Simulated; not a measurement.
## In₃GaN₄: ideal shear of a crystal plane

Method: DFT PBEsol, scalar-relativistic, plane waves, PAW. The runs took a 420 eV cutoff, a Γ-centred 13×13×4 mesh and Gaussian smearing (0.15 eV). No spin polarisation. Energies are free energies at this smearing, counted from the undisturbed cell; pressure is positive in compression.

Reference structure (relaxed at this level; it needn't be the usual structure):

```xyz
8
Lattice="-3.4467 0.0000 0.0000 -1.7234 -2.9850 0.0000 0.0000 0.0000 11.2348" Properties=species:S:1:pos:R:3 pbc="T T T"
In   -5.1701   -2.9850    4.0040
In   -1.7234   -0.9950    6.9173
In   -1.7234   -0.9950    1.0884
Ga   -5.1701   -2.9850    9.5937
N    -5.1701   -2.9850    7.6638
N    -5.1701   -2.9850    1.8522
N    -1.7234   -0.9950   10.1467
N    -1.7234   -0.9950    4.7652
```

The cut lies on the cell's a–b face, a (0 0 1) plane (indices in the standard cell, whose axes needn't be the Cartesian ones shown) of area 10.29 Å², between layers 2.18 Å apart. Vector c is tilted by f times 1·a + 0·b (length 3.447 Å) with the atoms' Cartesian places fixed: one unrelaxed fault a cell. The traction is dγ/du, the slope of γ against the slip u in Å. Some rows repeat others by symmetry and weren't run.

| f | γ (mJ/m²) | traction (GPa) |
| --- | --- | --- |
| 0.0000 | 0 | 0.0 |
| 0.1000 | 92 | 5.4 |
| 0.2000 | 377 | 11.0 |
| 0.3000 | 818 | 13.8 |
| 0.4000 | 1249 | 10.0 |
| 0.5000 | 1434 | 0.0 |
| 0.6000 | 1249 | -10.0 |
| 0.7000 | 818 | -13.8 |
| 0.8000 | 377 | -11.0 |
| 0.9000 | 92 | -5.4 |

Q: Read off the first barrier and the stress needed to climb it, and compare with Frenkel's sinusoid.

A: The first sampled maximum lies at f = 0.500, a slip of 1.72 Å, with γ ≈ 1434 mJ/m², which stands in for the unstable fault energy γ_us, and the steepest sampled slope before it is 13.8 GPa. A sinusoid γ = γ_us sin²(πu/λ) with its maximum there has λ = 3.45 Å and a largest slope πγ_us/λ = 13.1 GPa (1 mJ/m² per Å = 0.01 GPa). The stand-in is too high: the stress and forces give a traction of 1.2 GPa across the line at this point, so it is no saddle, and slip that bends off the line crosses lower.

Q: Is there a metastable fault on this line?

A: Apart from points where γ returns to about zero, no local minimum shows among the samples, so at this sampling the line offers no fault for a dislocation to split on; a fault can still lie off the line.

The cut is rigid; relaxing the faces lowers these energies and usually the stresses.

In a metal these slopes depend on the k mesh and the smearing.

Cost: 6 runs of about 13 core-minutes in all, on Oxide Virtual Turin-like Processor (Zen 5) (shared hosts).